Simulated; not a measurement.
The system is CrSBr.

```
Br Cr S
1.0
     3.54046    0.00000    0.00000
     0.00000    4.75547    0.00000
     0.00000    0.00000    8.39404
Br Cr S
2 2 2
Direct
  0.50000 0.50000 0.33404
  0.00000 0.00000 0.66596
  0.00000 0.50000 0.12126
  0.50000 0.00000 0.87874
  0.00000 0.00000 0.07050
  0.50000 0.50000 0.92950
```

The cell is a database's computed one.

Alike in all runs: program unnamed; functional PBEsol; potentials or basis built-in PAW; cutoff 420 eV (not typed: the program's choice for these potentials); k mesh 6 × 5 × 3; occupations fermi-dirac, width 0.05 eV.

The same cell was started in several ways:

| start | free energy over the lowest (meV/atom) | net moment (μB) | site or absolute moments (μB) | gap |
| --- | --- | --- | --- | --- |
| collinear spin, ferromagnetic start of up to 6 μB; fixed moment 12 | 1616.9 | 12.00 | Br +0.39; Cr +3.59; S +0.77 | - |
| collinear spin, ferromagnetic start of up to 3 μB; fixed moment 6 | 0.0 | 6.00 | Br +0.01; Cr +2.71; S -0.10 | - |
| collinear spin, ferromagnetic start of up to 2.25 μB; fixed moment 4.5 | 158.5 | 4.50 | Br -0.02; Cr +2.13; S -0.11 | - |
| collinear spin, ferromagnetic start of up to 1.5 μB; fixed moment 3 | 286.1 | 3.00 | Br -0.01; Cr +1.39; S -0.06 | - |
| collinear spin, ferromagnetic start of up to 3.75 μB; fixed moment 7.5 | 248.5 | 7.50 | Br +0.11; Cr +2.96; S +0.10 | - |
| collinear spin, program default start; fixed moment 0 | 441.0 | 0.00 | - | - |
| collinear spin, ferromagnetic start of up to 4.5 μB; fixed moment 9 | 631.7 | 9.00 | Br +0.20; Cr +3.17; S +0.33 | - |
| collinear spin, ferromagnetic start of up to 0.75 μB; fixed moment 1.5 | 346.4 | 1.50 | Br +0.00; Cr +0.69; S -0.02 | - |

All polarised runs hold their moment fixed, so the table maps the energy against it. A still lower state may exist.

Caveats: the total moment is fixed, so each spin has its own Fermi level; forces of over 1 eV/Å show positions far from the minimum, so gaps and moduli don't describe the material at rest (some runs).

Run times: 8 timed runs behind this (PBEsol single point; inputs of 6 atoms) took 6.4 to 17 s of wall time each (median 14 s), on 2 threads of Arm Neoverse V1. Launch command: `dft run input.yaml --threads 2 --pin off --max-ram 5632MiB --backend cpu --events-out ev --progress --plain --runs-dir out`. The hosts were shared, and the program was a development build.
